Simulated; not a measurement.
# Sensitivity of the gradients in GaN with Mn replacing Ga to the input

Cell: a supercell of GaN (wurtzite type, P6_3mc) built from a COD entry, with the ions relaxed around the defect (PBE).

Space group P3m1 (No. 156); a = 6.3600, c = 10.3320 Å, γ = 120.00°.

```csv
site,Wyckoff,site symmetry,x,y,z
Mn,1a,3m.,0.0000,0.0000,0.9978
Ga2,1a,3m.,0.0000,0.0000,0.4994
Ga3,3d,.m.,0.9955,0.4977,0.0016
Ga4,3d,.m.,0.0002,0.5001,0.4991
Ga9,3d,.m.,0.1683,0.8317,0.2490
Ga10,3d,.m.,0.1665,0.8335,0.7480
Ga15,1c,3m.,0.6667,0.3333,0.2520
Ga16,1c,3m.,0.6667,0.3333,0.7484
N17,1a,3m.,0.0000,0.0000,0.1773
N18,1a,3m.,0.0000,0.0000,0.6885
N19,3d,.m.,0.9990,0.4995,0.1883
N20,3d,.m.,0.0008,0.5004,0.6891
N25,3d,.m.,0.1661,0.8340,0.4368
N26,3d,.m.,0.1635,0.8365,0.9414
N31,1c,3m.,0.6667,0.3333,0.4396
N32,1c,3m.,0.6667,0.3333,0.9371
```

One atom of each set is listed.

Reference run. The numbers come from a DFT calculation (PBE, plane waves and PAW, scalar-relativistic, collinear spin, 420 eV cutoff, Γ-centred 4×4×2 k-points, Fermi–Dirac smearing 0.01 eV, cell charge +1). Start moments as typed (μB): 3 on each Mn, none on the rest.

(1) The input is changed as follows: `scf.occupations.width`: 0.01 → not typed; `scf.occupations.method`: fermi_dirac → tetrahedron_uncorrected; `hamiltonian.hubbard`: not typed → {sites: [{species: Mn, l: d, u_eff: 5.0}], double_counting: fll}; `scf.eigensolver.kind`: not typed → davidson. What happens to V_zz (10²¹ V/m²) and η?

Results:

(1) 

```json
{"site": "Mn", "V_zz reference": "5.95", "η reference": "0.00", "V_zz changed": "6.14", "η changed": "0.00"}
{"site": "Ga3", "V_zz reference": "-3.14", "η reference": "0.72", "V_zz changed": "-2.84", "η changed": "0.74"}
{"site": "Ga4", "V_zz reference": "1.16", "η reference": "0.57", "V_zz changed": "1.13", "η changed": "0.62"}
{"site": "Ga9", "V_zz reference": "4.16", "η reference": "0.16", "V_zz changed": "3.86", "η changed": "0.19"}
{"site": "Ga10", "V_zz reference": "4.70", "η reference": "0.03", "V_zz changed": "4.39", "η changed": "0.03"}
{"site": "Ga15", "V_zz reference": "-0.65", "η reference": "0.00", "V_zz changed": "-0.59", "η changed": "0.00"}
{"site": "Ga16", "V_zz reference": "1.16", "η reference": "0.00", "V_zz changed": "1.13", "η changed": "0.00"}
{"site": "N17", "V_zz reference": "1.67", "η reference": "0.00", "V_zz changed": "2.20", "η changed": "0.00"}
{"site": "N18", "V_zz reference": "-0.051", "η reference": "0.00", "V_zz changed": "-0.087", "η changed": "0.00"}
{"site": "N19", "V_zz reference": "-0.18", "η reference": "0.51", "V_zz changed": "-0.17", "η changed": "0.55"}
{"site": "N20", "V_zz reference": "-0.33", "η reference": "0.28", "V_zz changed": "-0.32", "η changed": "0.02"}
{"site": "N26", "V_zz reference": "0.43", "η reference": "0.94", "V_zz changed": "0.65", "η changed": "0.53"}
```

The largest change of V_zz is on N17, from 1.67 to 2.20. In per cent, |V_zz| changes by +3 on Mn, -9 to -7 on Ga (all sites that start above 2). Where |V_zz| stays above 0.1, η moves most on N26, from 0.94 to 0.53. The table leaves out 4 of the 16 sites, with |V_zz| up to 0.76; their tensors move by 0.03 at most along any direction. The statements above cover all sites. At these positions, which the reference run relaxed to, the changed run has forces up to 1.4 eV/Å, so its atoms aren't at their own equilibrium. The absolute magnetisation of the cell goes from 3.3 to 4.7 μB. New warnings: band table not solved further, filled band counts differ across k points, structure snapped to symmetry.

On the reference run: The defect repeats with the cell of 32 atoms, so it feels its images: sites between two images don't show the values beside a lone defect, and zeros or small values of η there can come from the images' arrangement. Ga and N carry a gradient in the pure host already, so the values there aren't the defect's effect alone. The centre was started off its lattice site, so that it could distort. A uniform background compensates the cell's charge. The defect cell has no gap above 0.1 eV on its mesh, so the values can hang on the smearing and the k-mesh. The cell keeps the host's lattice, where the PBE pressure is 8 GPa (in a charged cell this depends on the convention for the mean potential).

Time and hardware: of two timed runs behind this (inputs of 32 atoms), the shorter took 2.3 min of wall time and the longer 9.4 min, on 4 threads of Arm Neoverse V1. Launch command: `dft run input.yaml --threads 4 --pin off --max-ram 10240MiB --backend cpu --events-out ev --progress --plain --runs-dir out`. The machines were shared, so the times are rough. The program was a development build.
